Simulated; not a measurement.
Runs of the program on TiS2. Symmetry: P-3m1, No. 164, trigonal system. The conventional cell has a = 3.412 Å, b = 3.412 Å, c = 5.695 Å, α = 90.00°, β = 90.00°, γ = 120.00°. Around Ti (site symmetry -3m) lie 6 S at 2.43 Å. S (site symmetry 3m) has 3 Ti at 2.43 Å as nearest neighbours.

```tsv
task	level	cell	k mesh	gap on the mesh (eV)	pressure (GPa)	relaxed volume (Å³/atom)
relaxation of cell and atoms	revPBE+D3(BJ)	relaxed	9 × 9 × 5	-	0.0	17.15
relaxation of cell and atoms	revPBE+D4	relaxed	9 × 9 × 5	-	0.0	17.91
relaxation of cell and atoms	BLYP+D4	relaxed	9 × 9 × 5	none	0.0	18.93
phonons	LDA	as given	7 × 7 × 4	none	-	-
relaxation of cell and atoms	BLYP+D3(BJ)	relaxed	9 × 9 × 5	-	0.0	(a)
```

Alike in all rows: potentials or basis built-in PAW; no spin polarisation; cutoff (eV) 420; smearing fermi-dirac 0.05 eV.

Q: Estimate the missing entries.

A: (a) 17.84.

Caveats: the PAW data sets come from PBE, with cores solved anew for the run's functional, which leaves a small shift of forces and pressure; the plane-wave basis is chosen anew once the cell has moved, so the energies of steps on either side of that aren't comparable (some runs); the volume moved by -10 % from the deposited cell, more than functionals usually miss (some runs); pairwise dispersion overbinds metals, which lowers pressure and volume (some runs).

A gap of «none» marks a metal or a gap under the smearing width.

Runs at the PBE level aren't shown here.

Wall times: BLYP+D4 cell relaxation (3 atoms), 4.4 s; BLYP+D3(BJ) cell relaxation (3 atoms), 5 s; revPBE+D4 cell relaxation (3 atoms), 5.6 s; revPBE+D3(BJ) cell relaxation (3 atoms), 7.2 s; LDA phonon run, 10 s. They ran on 2 threads of Intel Xeon Platinum 8488C (Sapphire Rapids). Each time covers all that its run computed. The hosts were shared with other jobs. The program was a development build.
